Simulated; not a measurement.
Runs of the program on CaNi2. The structure is cubic, space group Fd-3m (No. 227). The conventional cell has a = 7.125 Å, b = 7.125 Å, c = 7.125 Å, α = 90.00°, β = 90.00°, γ = 90.00°. Ni (site symmetry -3m) has 6 Ni at 2.52 Å as nearest neighbours. Ca (site symmetry -43m) is surrounded by 12 Ni at 2.95 Å and 4 Ca at 3.09 Å. The cell is a database's computed one.

```tsv
task	level	cell	points for each segment of the path	gap on the mesh (eV)	pressure (GPa)	moment (μB)	relaxed volume (Å³/atom)
relaxation of cell and atoms	LDA	relaxed	-	-	0.0	0.00	(b)
band structure	revPBE	as given	14	none	5.7	0.00	-
relaxation of cell and atoms	revPBE+D4	relaxed	-	-	0.0	0.00	15.16
band structure	RPBE	as given	14	none	6.7	0.00	-
band structure	PBEsol	as given	14	none	-2.5	0.00	-
band structure	BLYP	as given	14	none	7.0	0.00	-
relaxation of cell and atoms	BLYP	relaxed	-	none	0.0	0.00	16.20
relaxation of cell and atoms	PBEsol	relaxed	-	-	0.0	0.00	(a)
band structure	LDA	as given	14	none	-7.1	0.00	-
```

Alike in all rows: potentials or basis built-in PAW; spin collinear, ferromagnetic start; k mesh 7 × 7 × 7; cutoff (eV) 420; smearing fermi-dirac 0.05 eV.

**Question.** Estimate the missing entries.

**Answer.** (a) 14.70; (b) 14.06.

Caveats: the PAW data sets come from PBE, with cores solved anew for the run's functional, which leaves a small shift of forces and pressure; the starting moments weren't kept; the plane-wave basis is chosen anew once the cell has moved, so the energies of steps on either side of that aren't comparable (some runs).

A gap of «none» marks a metal or a gap under the smearing width.

Runs at the PBE level aren't shown here.

Timing: 9 timed runs behind this (inputs of 6 atoms) needed 67 s to 2.1 min of wall time each (median 78 s), on 2 threads of Intel Xeon at 2.5 GHz (Skylake/Cascade Lake). Among them: PBEsol cell relaxation, 67 s; RPBE band structure, 74 s; LDA band structure, 77 s; LDA cell relaxation, 78 s; PBEsol band structure, 81 s; BLYP cell relaxation, 2.1 min. This isn't a like-for-like benchmark. The hosts were shared, so the times are rough. The program was a development build.
